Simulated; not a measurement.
CaCd2P2 (space group P-3m1) relaxed with several functionals (plane waves to 420 eV, scalar-relativistic PAW, no spin-orbit coupling, symmetry kept). The database cell has 22.28 Å³/atom; its temperature or method isn't stated, so the comparison with it is no error of the functional. No moments.

```
functional conventional cell V (Å³/atom) against the database cell (%) gap on mesh (eV) largest moment (μB)
       PBE  a = 4.312 Å, b = 4.312 Å, c = 7.062 Å, α = 90.00°, β = 90.00°, γ = 120.00°        22.75                            2.1              0.82                 0.00
    PBEsol a = 4.248 Å, b = 4.248 Å, c = 6.927 Å, α = 90.00°, β = 90.00°, γ = 120.00°        21.65                           -2.8              0.88                 0.00
PBE+D3(BJ) a = 4.254 Å, b = 4.254 Å, c = 6.916 Å, α = 90.00°, β = 90.00°, γ = 120.00°        21.68                           -2.7              0.97                 0.00
```

Timing: 3 of the runs behind this (inputs of 5 atoms) needed 54 to 58 s of wall time each, on one thread of Arm Neoverse V1. The hosts were shared, so the times are rough. The program was a development build.
